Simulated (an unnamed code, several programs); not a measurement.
SnO₂ (I4_1/amd) from a database structure, relaxed with r2SCAN in the unnamed code (plane waves, PAW): it is tetragonal, I4_1/amd (No. 141); a = 3.999 Å, c = 10.203 Å in the conventional setting, 13.60 Å³ an atom. Sn is surrounded by 6 O at 2.05–2.08 Å; O is surrounded by 3 Sn at 2.05–2.08 Å. The cell was then scaled with its shape and fractional coordinates held, which makes it stiffer than a relaxed compression. The values are computed, spin-unpolarised, and not measurements.

```
V (Å³/atom)  E (meV/atom)
     12.783         32.44
     13.190          7.66
     13.598          0.00
     14.414         25.68
```

Task: Pass a cubic E = c₀ + c₁u + c₂u² + c₃u³, with u = V − 13.496 Å³, through these points.

Result: c₀ = 0.45, c₁ = -8.978, c₂ = 45.698, c₃ = -6.5106 (meV and Å³).

Task: Where is the minimum, and what bulk modulus follows?

Result: dE/du = 0 at u = +0.100, so V₀ = 13.60 Å³. B = V₀ d²E/dV² = 13.60 × (2c₂ + 6c₃u) = 13.60 × 87.476 = 1189 meV/Å³, and 1 meV/Å³ is 0.16022 GPa: 191 GPa. A third-order Birch-Murnaghan fit to all five points gives 13.60 Å³ and 188 GPa.

Task: Predict the energy and the pressure at the withheld volume, 14.006 Å³.

Result: With u = +0.510: E ≈ 6.89 meV and P = −dE/dV ≈ -5.22 GPa. The run gives 6.77 meV and, from its stress, -5.18 GPa.

Run times: 5 of the runs behind this (r2SCAN single point; inputs of 6 atoms) took 11 s of wall time each, on 2 threads of Arm Neoverse V1. Launch command: `dft run input.yaml --threads 2 --pin off --max-ram 3686MiB --backend cpu --events-out ev --progress --plain --runs-dir out`. The hosts were shared with other jobs. The unnamed code was a development build.
